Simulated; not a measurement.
**AlAs: relaxation of cell and atoms with RPBE+D4**

The system is AlAs.

```
As Al
1.0
     0.00000    2.83040    2.83040
     2.83040    0.00000    2.83040
     2.83040    2.83040    0.00000
As Al
1 1
Direct
  0.75000 0.75000 0.75000
  0.00000 0.00000 0.00000
```

| Item | Value |
| --- | --- |
| Program | unnamed code |
| Task | relaxation of cell and atoms |
| Functional | RPBE |
| Dispersion | D4 |
| Potentials or basis | all-electron LAPW, scalar-relativistic |
| Basis error allowed | 0.001 eV/atom |
| k mesh | 8 × 8 × 8 |
| Occupations | fermi-dirac, width 0.05 eV |
| Spin | no spin polarisation |

The relaxed volume is 22.34 Å³/atom, the relaxed cell is a = 3.983 Å, b = 3.983 Å, c = 3.983 Å, α = 60.00°, β = 60.00°, γ = 60.00° and the space group after relaxing (to 0.05 Å) is F-43m (No. 216). The energy gained by relaxing is 1.1 meV/atom. The ionic steps are 4 and the pressure after relaxing is 0.0 GPa. The band gap on the k mesh is 1.49 eV.

Step by step:
```csv
step,energy change (eV),largest force (eV/Å),volume (Å³)
1,0.0000,0.0000,45.35
2,-0.0022,0.0000,44.77
3,-0.0022,0.0000,44.68
4,-0.0022,0.0000,44.68
```

Final structure:
```
CELL_PARAMETERS angstrom
0.00000 2.81649 2.81649
2.81649 0.00000 2.81649
2.81649 2.81649 0.00000
ATOMIC_POSITIONS crystal
As 0.75000 0.75000 0.75000
Al 0.00000 0.00000 0.00000
```

Wall time 50 s on 1 thread of Intel(R) Xeon(R) Processor @ 2.50GHz (Skylake/Cascade Lake), with other jobs on the host, peak memory 0.32 GiB.

A k mesh can miss the band edges. RPBE gaps usually lie below the measured ones, often by a third to a half.
